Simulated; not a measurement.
A point defect in AlP

Theory: DFT PBE, scalar-relativistic, plane waves, PAW. Settings: 420 eV cutoff, 2×2×2 k-mesh, Gaussian smearing of 0.01 eV, collinear spin in charge 0 alone.

Host crystal, relaxed:

```yaml
crystal:
  lattice:
    - [0.00000, 2.75367, 2.75367]
    - [2.75367, 0.00000, 2.75367]
    - [2.75367, 2.75367, 0.00000]
  atoms:
    - { symbol: Al, position: [0.00000, 0.00000, 0.00000] }
    - { symbol: P, position: [0.75000, 0.75000, 0.75000] }
```

Supercell of 16 atoms, rows in host cell vectors: 0 -2 2; 0 0 2; -2 0 2. Atoms relax at the host's cell, keeping the symmetry that the supercell leaves at the site. The cell is small, so energies carry finite-size errors of tenths of an eV. The host's Kohn–Sham gap is 1.63 eV. Atoms are taken from and returned to the elements' standard states. Charged cells are corrected for image charges with the computed static dielectric tensor (mean 10.4) and aligned with the host's potential at far atoms (alignment terms reach 0.08 eV; the program doubts the alignment in some charges, where it is up to 0.08 eV). No band-filling term is added, and the Fermi level counts from the host's valence band top.

Starting moments were lost in some runs.

The defect is a foreign atom on an Al site at (0.000, 0.000, 0.000) of the host cell.

| charge | E_f at the valence band top (eV) | over the neutral state (eV) | moment (μB) | largest move (Å) | atoms near the site |
| --- | --- | --- | --- | --- | --- |
| +1 | 0.36 | -1.12 | 0.00 | 0.06 | 4 P at 2.33 Å |
| 0 | 1.48 | 0.00 | 0.00 | 0.04 | 4 P at 2.34 Å |
| -1 | 3.54 | 2.06 | 0.00 | 0.03 | 4 P at 2.35 Å |

Among the charges computed the stable one is +1 at the valence band top, changing to 0 at 1.12 eV. In charge -1 the extra carrier would gain by moving to a band edge of the host, so it isn't bound in the gap. In charge 0, -1 the cell has partly filled bands: a level of the defect may be part filled, the carrier may sit in the host's bands, or levels may cross between the k points, so transitions that involve it are doubtful.

(1) Which element is it? Judge by the nearest distance in charge 0 and covalent radii.
A. Si
B. Be
C. Sr
D. Ca
E. Nb

Answers

(1) A. The nearest neighbour is P at 2.34 Å, and the summed covalent radii with P are 2.03 Å for Be, 2.83 Å for Ca, 2.71 Å for Nb, 2.18 Å for Si, 3.02 Å for Sr, so Si fits best. Bonds can miss such sums by a tenth of an ångström or more.

Cost: 4 runs of about 1.1 core-minutes in all, on Arm Neoverse V1 (shared hosts).